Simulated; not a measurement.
CH3CN on the (110) surface of InP, space group Fm-3m (No. 225) (top face towards +c; held atoms: 1, 2, 3, 4, 5, 6, 7, 8, 9, 10, 11, 12, 13, 14, 15, 16), two molecules per 86.8 Å². Starting structure (upright, lowest atom N over a hollow P-In site; the molecule's atoms stand last):

```
CELL_PARAMETERS angstrom
7.83520 0.00000 0.00000
0.00000 11.08064 0.00000
0.00000 0.00000 26.86670
ATOMIC_POSITIONS crystal
In 0.25000 0.25000 0.29777
In 0.25000 0.75000 0.29777
In 0.75000 0.25000 0.29777
In 0.75000 0.75000 0.29777
P 0.25000 0.50000 0.29777
P 0.25000 0.00000 0.29777
P 0.75000 0.50000 0.29777
P 0.75000 0.00000 0.29777
In 0.50000 0.50000 0.37067
In 0.50000 0.00000 0.37067
In 0.00000 0.50000 0.37067
In 0.00000 0.00000 0.37067
P 0.50000 0.75000 0.37067
P 0.50000 0.25000 0.37067
P 0.00000 0.75000 0.37067
P 0.00000 0.25000 0.37067
In 0.75000 0.75000 0.45229
In 0.75000 0.25000 0.45229
In 0.25000 0.75000 0.45229
In 0.25000 0.25000 0.45229
P 0.75000 0.00000 0.44593
P 0.75000 0.50000 0.44593
P 0.25000 0.00000 0.44593
P 0.25000 0.50000 0.44593
In 0.00000 0.00000 0.51264
In 0.00000 0.50000 0.51264
In 0.50000 0.00000 0.51264
In 0.50000 0.50000 0.51264
P 0.00000 0.25000 0.51839
P 0.00000 0.75000 0.51839
P 0.50000 0.25000 0.51839
P 0.50000 0.75000 0.51839
C 0.75000 0.87500 0.65091
C 0.75000 0.87500 0.59645
N 0.75000 0.87500 0.55338
H 0.67470 0.79705 0.66468
H 0.88311 0.86787 0.66468
H 0.69218 0.96008 0.66468
C 0.25000 0.37500 0.65091
C 0.25000 0.37500 0.59645
N 0.25000 0.37500 0.55338
H 0.32324 0.29608 0.66468
H 0.31003 0.45931 0.66468
H 0.11672 0.36961 0.66468
```

Level of theory: DFT PBE, scalar-relativistic, plane waves, PAW. Cutoff 420 eV; k points 3×2×1 on the computed 44-atom cell (Γ-centred); Gaussian smearing, width 0.10 eV; no spin polarisation. The cell repeats along c with a dipole correction in the vacuum.

E_ads is per molecule, from the clean relaxed slab and the free relaxed molecule; negative means bound; no zero-point or thermal terms, forces under 0.04 eV/Å, and the free molecule is spin-polarised where open-shell. Heights count from the highest slab atom.

Q: What does it relax to?

A: E_ads = -0.25 eV; the molecule stays whole. Final structure after 31 steps:

```yaml
crystal:
  lattice:
    - [7.83520, 0.00000, 0.00000]
    - [0.00000, 11.08064, 0.00000]
    - [0.00000, 0.00000, 26.86670]
  atoms:
    - { symbol: In, position: [0.25000, 0.25000, 0.29777] }
    - { symbol: In, position: [0.25000, 0.75000, 0.29777] }
    - { symbol: In, position: [0.75000, 0.25000, 0.29777] }
    - { symbol: In, position: [0.75000, 0.75000, 0.29777] }
    - { symbol: P, position: [0.25000, 0.50000, 0.29777] }
    - { symbol: P, position: [0.25000, 0.00000, 0.29777] }
    - { symbol: P, position: [0.75000, 0.50000, 0.29777] }
    - { symbol: P, position: [0.75000, 0.00000, 0.29777] }
    - { symbol: In, position: [0.50000, 0.50000, 0.37067] }
    - { symbol: In, position: [0.50000, 0.00000, 0.37067] }
    - { symbol: In, position: [0.00000, 0.50000, 0.37067] }
    - { symbol: In, position: [0.00000, 0.00000, 0.37067] }
    - { symbol: P, position: [0.50000, 0.75000, 0.37067] }
    - { symbol: P, position: [0.50000, 0.25000, 0.37067] }
    - { symbol: P, position: [0.00000, 0.75000, 0.37067] }
    - { symbol: P, position: [0.00000, 0.25000, 0.37067] }
    - { symbol: In, position: [0.74677, 0.75006, 0.45176] }
    - { symbol: In, position: [0.75585, 0.25014, 0.45189] }
    - { symbol: In, position: [0.24419, 0.75013, 0.45190] }
    - { symbol: In, position: [0.25327, 0.25007, 0.45176] }
    - { symbol: P, position: [0.74989, 0.00001, 0.44590] }
    - { symbol: P, position: [0.74998, 0.49995, 0.44579] }
    - { symbol: P, position: [0.25000, 0.99993, 0.44579] }
    - { symbol: P, position: [0.25018, 0.50004, 0.44593] }
    - { symbol: In, position: [0.00009, 0.00024, 0.51209] }
    - { symbol: In, position: [0.99990, 0.50024, 0.51207] }
    - { symbol: In, position: [0.50016, 0.00110, 0.51319] }
    - { symbol: In, position: [0.49989, 0.50111, 0.51323] }
    - { symbol: P, position: [0.00520, 0.25014, 0.51877] }
    - { symbol: P, position: [0.99482, 0.75014, 0.51877] }
    - { symbol: P, position: [0.50461, 0.25026, 0.51700] }
    - { symbol: P, position: [0.49545, 0.75035, 0.51701] }
    - { symbol: C, position: [0.67946, 0.76948, 0.64883] }
    - { symbol: C, position: [0.60370, 0.88781, 0.64225] }
    - { symbol: N, position: [0.54341, 0.98254, 0.63602] }
    - { symbol: H, position: [0.58245, 0.69842, 0.64511] }
    - { symbol: H, position: [0.77726, 0.75509, 0.62006] }
    - { symbol: H, position: [0.73934, 0.76289, 0.68566] }
    - { symbol: C, position: [0.31999, 0.26917, 0.64895] }
    - { symbol: C, position: [0.39593, 0.38725, 0.64187] }
    - { symbol: N, position: [0.45637, 0.48176, 0.63521] }
    - { symbol: H, position: [0.41690, 0.19797, 0.64551] }
    - { symbol: H, position: [0.26012, 0.26354, 0.68580] }
    - { symbol: H, position: [0.22216, 0.25423, 0.62024] }
```

Each end is the local minimum that its start leads to. This functional has no dispersion correction, so weak binding is underestimated.

Spin polarisation was left out, and a magnetic state may lie lower.

The reference crystal is the rock-salt form of InP, which isn't its usual structure.

Wall times, where recorded: PBE cell relaxation (2 atoms), 4 s on 2 threads; PBE single point (3 runs, 12 to 44 atoms), 9 to 84 s each on 4 threads; PBE relaxation (4 runs, 6 to 44 atoms), 16 s to 55 min each on 4 threads. They ran on various Arm Neoverse and Intel Xeon processors. Launch command of the longest: `dft run input.yaml --threads 4 --pin off --max-ram 10240MiB --backend cpu --events-out ev --progress --plain --runs-dir out`. The times give a sense of scale, and aren't a controlled comparison. The hosts were shared, so the times are rough. The program was a development build.
